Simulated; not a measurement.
The cell is LiF (P6_3mc) from a database structure; cell and atoms were relaxed with r2SCAN. It is hexagonal, P6_3mc (No. 186); a = 3.081 Å, c = 4.785 Å in the conventional setting, 9.83 Å³ an atom. Around Li lie 4 F at 1.86–1.87 Å; around F lie 4 Li at 1.86–1.87 Å.

```cif
data_structure
_symmetry_space_group_name_H-M 'P6_3mc'
_symmetry_Int_Tables_number 186
_cell_length_a 3.0811
_cell_length_b 3.0811
_cell_length_c 4.7852
_cell_angle_alpha 90.000
_cell_angle_beta 90.000
_cell_angle_gamma 120.000
_cell_volume 39.34
loop_
_atom_site_label
_atom_site_type_symbol
_atom_site_symmetry_multiplicity
_atom_site_Wyckoff_symbol
_atom_site_fract_x
_atom_site_fract_y
_atom_site_fract_z
_atom_site_occupancy
Li1 Li 2 b 0.33333 0.66667 0.38244 1
F1 F 2 b 0.33333 0.66667 0.99256 1
```

3 runs of a PAW code on this cell differ in the functional (and in the settings that go with it). Levels are in eV from each run's valence top; v1 is the last filled band, c1 the first empty one.

Run A, mean stress -0.4 GPa (compression positive):

| point | v5 | v3 | v1 | c1 | c2 | c3 |
| --- | --- | --- | --- | --- | --- | --- |
| Γ | -0.53 | -0.19 | 0.00 | 9.64 | 14.22 | 17.50 |
| M | -1.30 | -1.07 | -0.42 | 13.15 | 14.30 | 16.95 |
| K | -1.21 | -1.05 | -0.67 | 13.96 | 15.30 | 16.63 |

Run B, mean stress 0.0 GPa (compression positive):

| point | v5 | v3 | v1 | c1 | c2 | c3 |
| --- | --- | --- | --- | --- | --- | --- |
| Γ | -0.51 | -0.19 | 0.00 | 8.58 | 13.11 | 16.38 |
| M | -1.27 | -1.04 | -0.41 | 12.06 | 13.21 | 15.86 |
| K | -1.18 | -1.02 | -0.65 | 12.87 | 14.25 | 15.51 |

Run C, mean stress +0.8 GPa (compression positive):

| point | v5 | v3 | v1 | c1 | c2 | c3 |
| --- | --- | --- | --- | --- | --- | --- |
| Γ | -0.55 | -0.19 | 0.00 | 10.79 | 15.32 | 18.59 |
| M | -1.34 | -1.10 | -0.43 | 14.31 | 15.39 | 18.05 |
| K | -1.25 | -1.08 | -0.69 | 15.14 | 16.44 | 17.67 |

Q: Match the runs to r2SCAN, r2SCANh, PBE0.

A: A is r2SCANh, B is r2SCAN, C is PBE0. In order of the gap: r2SCAN 8.58, r2SCANh 9.64, PBE0 10.79 eV. The stress vanishes for r2SCAN, which relaxed the cell.

Calculated for a static, non-magnetic cell.

The program warns that its thresholds are loose for a hybrid's stress.

The meshes of the hybrids are coarse, so their gaps aren't converged to the digits shown.

Wall-clock times with 4 atoms in the input: PBE band structure, 2.9 s; r2SCAN single point, 4.2 s; PBE relaxation, 14 s; r2SCAN relaxation, 16 s; PBE0 single point, 23 s; r2SCANh single point, 30 s. They ran on 2 threads of Arm Neoverse V2. Launch command: `dft run input.yaml --threads 2 --pin off --max-ram 2211MiB --backend cpu --events-out ev --progress --plain --runs-dir out`. Each time covers all that its run computed. The hosts were shared with other jobs. The program was a development build.
